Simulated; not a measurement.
This script for an equation of state with a fit of Se, space group Pm-3m with the program's Python interface holds a mistake.

`se_eos.py`
```python
import warnings

import dft
import numpy as np
from pymatgen.analysis.eos import EOS

VECTORS = np.array([
    [2.81056302, 0.0, 0.0],
    [0.0, 2.81056302, 0.0],
    [0.0, 0.0, 2.81056302],
])
SITES = [
    ("Se", (0.0, 0.0, 0.0)),
]


def build(cell):
    crystal = dft.Crystal(lattice=dft.Lattice.of(cell))
    for symbol, position in SITES:
        crystal = crystal.atom(symbol, position)
    return crystal

warnings.simplefilter("ignore", dft.DeckWarning)

volumes, energies, pressures = [], [], []
for scale in np.linspace(0.92, 1.08, 7):
    cell = VECTORS * scale ** (1 / 3)
    setup = build(cell).calculation()
    setup = setup.occupations("fixed")
    setup = setup.basis(650)
    setup = setup.functional("r2SCAN")
    setup = setup.scf(max_iterations=50)
    setup = setup.kpoints(8, 8, 8)
    setup = setup.stress()
    summary = setup.run(threads=1, pin="off").report
    volumes.append(abs(np.linalg.det(cell)) / len(SITES))
    energies.append(summary["free_energy_ev"] / len(SITES))
    pressures.append(np.trace(summary["stress_gpa"]) / 3)
    print(f"V = {volumes[-1]:8.4f} A^3/atom  F = {energies[-1]:.5f} eV/atom  P = {pressures[-1]:8.3f} GPa")

for form in ["vinet"]:
    fit = EOS(eos_name=form).fit(volumes, energies)
    print(f"{form:18s} V0 {fit.v0:8.4f} A^3/atom  B0 {fit.b0_GPa:7.1f} GPa  B1 {fit.b1:5.2f}")
```

Output of `python se_eos.py`:
```text
RunWarning: iter 1: σ=0 fill of 8 bands saw a band overlap (occupied 14.7949 eV > unoccupied 7.3878 eV) — on an unconverged iterate often a transient of an unconverged empty band; one that stands at the close is told there (band_overlap_at_count); if the run fails to converge, the spectrum is likely genuinely metallic at σ=0 — use a smearing of finite width or the tetrahedron method (which not every kind of run takes: see the entry of scf.occupations.method in the input reference), with at [...]
RunWarning: a fill by count may have filled part of one level: at k-index 3 the highest filled band, 14.501720 eV, and the lowest empty band, 14.501720 eV, stand 3.553e-15 eV apart, within the solve's uncertainty, 3.162e-4 eV. If they are one level, whatever splits it, however little, can move the result. A smearing (`scf.occupations.method` with a `width`) well over the split that the run's distortions make, where the deck can take one, can fill the level evenly. On an open shell (a free atom, [...]
RunWarning: the bands overlap at the fill by count (8 filled at each k-point of a channel): the highest filled level, 14.829549 eV at k-index 4, stands 7.3972 eV over the lowest empty one, 7.432337 eV at k-index 34, so that a fill of the lowest levels lies lower and no gap is reported. A metal, or a carrier in a host's bands, wants a smearing of finite width or the tetrahedron method (`scf.occupations.method`). A defect's level that its images broaden is meant whole, and this fill is then the [...]
V =  20.4253 A^3/atom  F = -5476.63252 eV/atom  P =   12.813 GPa
V =  21.0173 A^3/atom  F = -5476.67462 eV/atom  P =   10.040 GPa
V =  21.6093 A^3/atom  F = -5476.70716 eV/atom  P =    7.626 GPa
V =  22.2014 A^3/atom  F = -5476.73137 eV/atom  P =    5.524 GPa
V =  22.7934 A^3/atom  F = -5476.74831 eV/atom  P =    3.690 GPa
V =  23.3855 A^3/atom  F = -5476.75892 eV/atom  P =    2.089 GPa
V =  23.9775 A^3/atom  F = -5476.76400 eV/atom  P =    0.693 GPa
vinet              V0  24.3061 A^3/atom  B0    49.5 GPa  B1  4.68
```
(Warnings from the package without file and line, shortened, repeats left out.)

The script ran to its end, but the result can't be trusted. Why?

The fault: fixed occupations, though the bands overlap at this level of theory. The cap on steps that the faulty run carried goes too. Mended:

```diff
--- before
+++ after
@@ -28,6 +28,5 @@
     setup = build(cell).calculation()
-    setup = setup.occupations("fixed")
+    setup = setup.occupations("fermi_dirac")
     setup = setup.basis(650)
     setup = setup.functional("r2SCAN")
-    setup = setup.scf(max_iterations=50)
     setup = setup.kpoints(8, 8, 8)
```

The mended script runs so:

```console
$ python se_eos.py
V =  20.4253 A^3/atom  F = -5477.82766 eV/atom  P =    9.009 GPa
V =  21.0173 A^3/atom  F = -5477.85507 eV/atom  P =    5.901 GPa
V =  21.6093 A^3/atom  F = -5477.87178 eV/atom  P =    3.205 GPa
V =  22.2014 A^3/atom  F = -5477.87920 eV/atom  P =    0.869 GPa
V =  22.7934 A^3/atom  F = -5477.87859 eV/atom  P =   -1.151 GPa
V =  23.3855 A^3/atom  F = -5477.87103 eV/atom  P =   -2.894 GPa
V =  23.9775 A^3/atom  F = -5477.85750 eV/atom  P =   -4.395 GPa
vinet              V0  22.4458 A^3/atom  B0    77.4 GPa  B1  4.51
```

Reading the output:
- Total energies depend on the potentials; only differences at equal settings carry meaning.
- For a metal this k-point mesh is coarse: on a finer one energies can move by several to tens of meV an atom and pressures by half a GPa or more, differences at one mesh by less.
- Pressure is positive in compression.
- This isn't the structure that Se takes at ambient conditions.
- Cost: of the order of 11 core-seconds.

(Lines on the test bed's own set-up are left out of the output.)
